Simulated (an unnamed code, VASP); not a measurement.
## SrTe in VASP and in the unnamed code

```
CELL_PARAMETERS angstrom
4.08792 0.00000 0.00000
0.00000 4.08792 0.00000
0.00000 0.00000 4.08792
ATOMIC_POSITIONS crystal
Sr 0.00000 0.00000 0.00000
Te 0.45108 0.45108 0.50000
```

Alike in both runs: task single point; functional PBE; k mesh 8 × 8 × 8; occupations gaussian, width 0.05 eV; no spin polarisation.

|  | VASP | unnamed code |
| --- | --- | --- |
| version | VASP 6.6.1 | unnamed code |
| potentials or method | VASP PAW PBE potentials, release 64 (Sr_sv, Te) | scalar-relativistic, plane waves, PAW |
| plane-wave cutoff (eV) | 520 | 420 |
| valence electrons in the cell | 16 | 26 |

The unnamed code gave:

```
gap on the k mesh at the Fermi level (eV)       : 0.64
least direct gap on the mesh (eV)               : 0.64
pressure (GPa)                                  : 0.6
largest component of the traceless stress (GPa) : 0.72
rms of the force components (eV/Å)              : 0.189
```

Problem. Estimate VASP's values.

Solution. gap on the k mesh at the Fermi level (eV): 0.62; least direct gap on the mesh (eV): 0.62; pressure (GPa): 0.7; largest component of the traceless stress (GPa): 0.73; rms of the force components (eV/Å): 0.194.

Atom by atom the forces differ by 0.004 eV/Å (rms over components). The two sets of potentials don't hold the same shells in valence.

Caveats: spin-orbit coupling is left out, which moves the levels of the heavy elements. A k mesh can miss the band edges.
